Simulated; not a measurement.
# Response of TlF to small distortions

```yaml
crystal:
  lattice:
    - [3.78283, 0.00000, 0.00000]
    - [0.00000, 3.78283, 0.00000]
    - [0.00000, 0.00000, 6.12312]
  atoms:
    - { symbol: Tl, position: [0.50000, 0.00000, 0.25390] }
    - { symbol: Tl, position: [0.00000, 0.50000, 0.74610] }
    - { symbol: F, position: [0.50000, 0.00000, 0.85740] }
    - { symbol: F, position: [0.00000, 0.50000, 0.14260] }
```

Atoms are numbered in the order listed.

The geometry is COD entry 1520825, unchecked; take it as a test cell.

No spin–orbit coupling, which matters for the heavy atoms here.

These are results of an electronic-structure code, DFT, LDA, all-electron PAW with datasets made for the crystal, scalar-relativistic, not measurements.

Numerical set-up: a Γ-centred 7×7×5 k mesh, Fermi–Dirac smearing of 0.03 eV, cutoff 280 eV (chosen by the program for this cell), no spin polarisation.

The unchanged cell is at -3.94 GPa.

x, y and z are the Cartesian axes of the cell as listed; fractional coordinates follow a strain, and an engineering shear is twice the off-diagonal strain component.

**Question.** One change gave: energy change under 1 meV/atom; stress change (xx, yy, zz, yz, xz, xy) 0.01, 0.01, 0.01, 0.10, 0.10, 0.09 GPa, compression positive; change of the force on F4 (0.012, 0.012, 0.000) eV/Å; gap on the k mesh 2.87 → 2.87 eV. Which change was it?
A. equal xy, yz and zx engineering shear strains of -2 %
B. equal xy, yz and zx engineering shear strains of +1 %
C. equal xy, yz and zx engineering shear strains of -1 %
D. equal xy, yz and zx engineering shear strains of +2 %

**Answer.** C. For equal xy, yz and zx engineering shear strains of -2 %: energy change under 1 meV/atom; stress change (xx, yy, zz, yz, xz, xy) 0.03, 0.03, 0.02, 0.20, 0.20, 0.19 GPa, compression positive; change of the force on F3 (-0.024, -0.024, 0.001) eV/Å; gap on the k mesh 2.87 → 2.86 eV. For equal xy, yz and zx engineering shear strains of +1 %: energy change under 1 meV/atom; stress change (xx, yy, zz, yz, xz, xy) 0.01, 0.01, 0.01, -0.09, -0.09, -0.08 GPa, compression positive; change of the force on F3 (0.012, 0.012, 0.000) eV/Å; gap on the k mesh 2.87 → 2.87 eV. For equal xy, yz and zx engineering shear strains of +2 %: energy change under 1 meV/atom; stress change (xx, yy, zz, yz, xz, xy) 0.03, 0.03, 0.02, -0.18, -0.18, -0.16 GPa, compression positive; change of the force on F3 (0.025, 0.025, 0.001) eV/Å; gap on the k mesh 2.87 → 2.86 eV.

Cost: 5 timed runs behind this (inputs of 4 atoms) needed 30 to 31 s of wall time each (median 31 s), on one thread of Arm Neoverse V1. Launch command: `dft run input.yaml --threads 1 --pin off --max-ram 4096MiB --backend cpu --events-out ev --progress --plain --runs-dir out`. The hosts were shared with other jobs. The program was a development build.
